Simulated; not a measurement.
Take a crystal in which Na has been replaced by Cs on all its sites, with the cell rescaled by a rough guess (in some cases also distorted within its space group) and nothing relaxed:

```xyz
4
Lattice="4.6779 0.0000 0.0000 0.0000 4.6779 0.0000 0.0000 0.0000 4.6779" Properties=species:S:1:pos:R:3 pbc="T T T"
Cs    0.0000    0.0000    0.0000
Ga    0.0000    2.3389    2.3389
Ga    2.3389    0.0000    2.3389
Ga    2.3389    2.3389    0.0000
```

Theory: DFT PBEsol, scalar-relativistic, plane waves, PAW.

Settings: cutoff 420 eV, Γ-centred mesh 10×10×10 on the computed 4-atom cell, Gaussian smearing of 0.10 eV; no spin polarisation.

(1) Will this cell want to expand or contract, and how hard?

(2) Is it a metal on this mesh?

(3) What is its energy against the elements in their standard states?

Spin-orbit coupling is left out, which matters for the bands of heavy elements.

## Answers

(1) The pressure is 1.3 GPa (positive in compression), so the cell would expand.

(2) Yes, a band crosses the Fermi level.

(3) +0.481 eV/atom at this unrelaxed geometry, with the elements in the same functional.

Timing: 3 timed runs behind this needed 1.7 to 23 s of wall time each, on 1 to 4 threads (processor not recorded). Among them: PBEsol single point, 23 s on one thread. Launch command of the longest: `dft run input.yaml --threads 1 --pin off --max-ram 1331MiB --backend cpu --events-out ev --progress --plain --runs-dir out`. The program was a development build.
